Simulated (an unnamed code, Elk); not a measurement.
## YbSe: Kohn–Sham core eigenvalues

```yaml
crystal:
  lattice:
    - [0.00000, 2.93350, 2.93350]
    - [2.93350, 0.00000, 2.93350]
    - [2.93350, 2.93350, 0.00000]
  atoms:
    - { symbol: Yb, position: [0.00000, 0.00000, 0.00000] }
    - { symbol: Se, position: [0.50000, 0.50000, 0.50000] }
```

Atom numbers follow the list: Yb1, Se2.

The cell is COD entry 1010894, as deposited and not checked against the literature; nothing was relaxed. It is an old determination, and later ones may differ.

Where the f shell is localised, expect the real compound to differ from this run without U.

Theory: DFT, PBE, all-electron APW+lo, Dirac cores, scalar-relativistic bands in Elk 11.2.3 with local patches.

Sampling and basis: a Γ-centred 9×9×9 k mesh, Fermi–Dirac smearing of 0.0272 eV, R·Kmax = 8 on the mean sphere radius, lmax = 10, no spin polarisation; the unnamed code's LAPW agrees with Elk's plain run of this crystal in finding no gap (where the two part, Elk's levels and gaps are left out).

Levels are Kohn–Sham eigenvalues in eV below the Fermi level. Cores are solved by the Dirac equation on point nuclei, without Breit or QED terms; the bands are scalar-relativistic. These are initial-state values: measured binding energies are usually larger (except deep s levels of the heaviest atoms), while splittings and shifts carry over better.

Yb1 (sphere radius 2.75 bohr, 68.28 e inside): 1s 61166.8, 2s 10354.9, 2p1/2 9875.4, 2p3/2 8828.3, 3s 2332.1, 3p1/2 2120.8, 3p3/2 1898.58, 3d3/2 1539.47, 3d5/2 1490.92, 4s 456.84, 4p1/2 371.37, 4p3/2 321.03, 4d3/2 180.58, 4d5/2 171.41
Se2 (sphere radius 2.36 bohr, 32.50 e inside): 1s 12496.1, 2s 1601.53, 2p1/2 1436.19, 2p3/2 1394.43, 3s 208.49, 3p1/2 151.96, 3p3/2 146.08

What are the spin–orbit splittings of the core shells of Yb1?

2p 1047.1 eV, 3p 222.2 eV, 3d 48.5 eV, 4p 50.3 eV, 4d 9.2 eV.

Shifts from these values (positive: deeper below the Fermi level) under changes of the run:

```json
{"change": "volume scaled by 1.05", "Yb1 1s (eV)": "-0.01", "Yb1 4d5/2 (eV)": "-0.04", "Se2 1s (eV)": "+0.03", "Se2 3p3/2 (eV)": "+0.01"}
{"change": "volume scaled by 0.95", "Yb1 1s (eV)": "+0.01", "Yb1 4d5/2 (eV)": "+0.04", "Se2 1s (eV)": "-0.03", "Se2 3p3/2 (eV)": "-0.02"}
{"change": "functional AM05", "Yb1 1s (eV)": "-50.40", "Yb1 4d5/2 (eV)": "-0.32", "Se2 1s (eV)": "?", "Se2 3p3/2 (eV)": "-0.34"}
{"change": "functional PBEsol", "Yb1 1s (eV)": "-23.66", "Yb1 4d5/2 (eV)": "-0.17", "Se2 1s (eV)": "?", "Se2 3p3/2 (eV)": "-0.23"}
```

What belongs in the row "functional AM05", column "Se2 1s (eV)"?

-19.91.

Give the missing entry: row "functional PBEsol", column "Se2 1s (eV)".

-9.79.

Wall-clock times with 2 atoms in the input: unnamed code, 24 s, on one thread of Arm Neoverse N1 (where recorded). The unnamed code was a development build.
